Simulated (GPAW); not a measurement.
Crystal: CrBr2.

```
Br Cr
1.0
     3.74467   -1.83106    0.00000
     3.74467    1.83106    0.00000
    -0.72685    0.00000    6.46595
Br Cr
2 1
Direct
  0.35423 0.35423 0.76677
  0.64577 0.64577 0.23323
  0.00000 0.00000 0.00000
```

The cell is a database's computed one.

Base run:

| Quantity | Value |
| --- | --- |
| Program | GPAW 26.7.0 |
| Functional | PBEsol |
| Potentials or basis | PAW data sets generated in the run's folder for this functional |
| Cutoff | 600 eV |
| Basis | pw |
| k mesh | 8 × 8 × 4 |
| Occupations | fermi-dirac, width 0.05 eV |
| Spin | collinear spin, ferromagnetic start |
| Starting moments | [0.0, 0.0, 3.0] μB |

Its results: band gap on the k mesh 0.36 eV, indirect (least direct gap 0.56 eV); pressure -2.2 GPa; net moment 4.00 μB per cell; site moments Br -0.03; Cr +3.46 μB; largest force 0.345 eV/Å.

Task: The run is repeated on the same cell with these changes: k mesh from 8 × 8 × 4 to 5 × 5 × 3. What comes out?

Result: Band gap on the k mesh 0.46 eV, indirect (least direct gap 0.60 eV); pressure -2.2 GPa; net moment 4.00 μB per cell; site moments Br -0.03; Cr +3.46 μB; largest force 0.345 eV/Å.

Caveats: this functional lacks dispersion, which binds the layers, so the pressure and a relaxed spacing across them are unreliable; the mesh misses the band edges, which the band path finds closer together (some runs).

Not every run made on this cell is shown here.

Wall time of the runs with 3 atoms in the input: PBEsol single point, 2.6 min on one thread of Arm Neoverse V2; PBEsol band structure, 7.4 min on one thread of Intel Xeon at 2.5 GHz (Skylake/Cascade Lake). This isn't a like-for-like benchmark. The hosts were shared, so the times are rough.
